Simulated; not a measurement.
## Which way does BaS + CdTe ⇌ BaTe + CdS run?

Plane-wave DFT with scalar-relativistic PAW potentials, cutoff 420 eV, Γ-centred meshes chosen by cell and gap, Gaussian smearing with energies taken to zero width. Every cell was relaxed (cell and atoms) in a run of its own, within the symmetry of its start. Functional: PBE.

Total energies hold large constants for each element; a whole number of eV per atom of each element is taken off below, which cancels in a balanced reaction.

```tsv
compound	lowest structure computed	structures tried	V (Å³/atom)	gap on mesh (eV)	E (eV per formula unit, common shift removed)
BaS	Fm-3m	6	33.21	2.23	-3.8642
CdTe	F-43m	8	36.25	0.58	-1.3394
BaTe	Fm-3m	4	44.11	1.66	-3.1380
CdS	P6_3mc	8	26.05	1.11	-1.8301
```

Task: Work out the reaction energy at 0 K.

Result: ΔE = E(BaTe) + E(CdS) − E(BaS) − E(CdTe) = 0.235 eV, or 23 kJ per mole of reaction (59 meV/atom). The left side is lower: Ba takes S and Cd takes Te. Pauling's electronegativities (Ba 0.89, Cd 1.69; S 2.58, Te 2.1) would pair Ba with S, the most ionic bond; the result follows that. All four are computed as solids; where they are solids at ordinary conditions entropy changes little. A lower structure that wasn't tried would shift the value, and mixed crystals may lie lower than either side.

Spin-orbit coupling is left out, which matters for the bands of heavy elements.

Timing: 4 timed runs behind this (PBE cell relaxation; inputs of 2 to 4 atoms) needed 2 to 6.1 s of wall time each, on 4 threads of various Arm Neoverse and Intel Xeon processors. Launch command of the longest: `dft run input.yaml --threads 4 --pin off --max-ram 8192MiB --backend cpu --events-out ev --progress --plain --runs-dir out`. The hosts were shared with other jobs. The program was a development build.
